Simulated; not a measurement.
The system is MnPt.

```
CELL_PARAMETERS angstrom
2.83000 0.00000 0.00000
0.00000 2.83000 0.00000
0.00000 0.00000 3.66000
ATOMIC_POSITIONS crystal
Pt 0.50000 0.50000 0.50000
Mn 0.00000 0.00000 0.00000
```

Base run:

- Program: an electronic-structure code
- Functional: PBE
- Potentials or basis: built-in PAW
- Cutoff: 420 eV (not typed: the program's choice for these potentials)
- k mesh: 9 × 9 × 7
- Occupations: fermi-dirac, width 0.05 eV
- Spin: no spin polarisation

Its results: band gap on the k mesh none (metal or under the smearing width); pressure -20.4 GPa.

Question: The run is repeated on the same cell with these changes: spin from no spin polarisation to collinear spin, ferromagnetic start. What comes out?

Answer: Band gap on the k mesh none (metal or under the smearing width); pressure 4.4 GPa; net moment 4.16 μB per cell; site moments Pt +0.36; Mn +3.72 μB.

Timing: of two timed runs behind this (PBE single point; inputs of 2 atoms), the shorter needed 1.5 s of wall time and the longer 4.1 s, on 2 threads of Arm Neoverse V2. The hosts were shared with other jobs. The program was a development build.
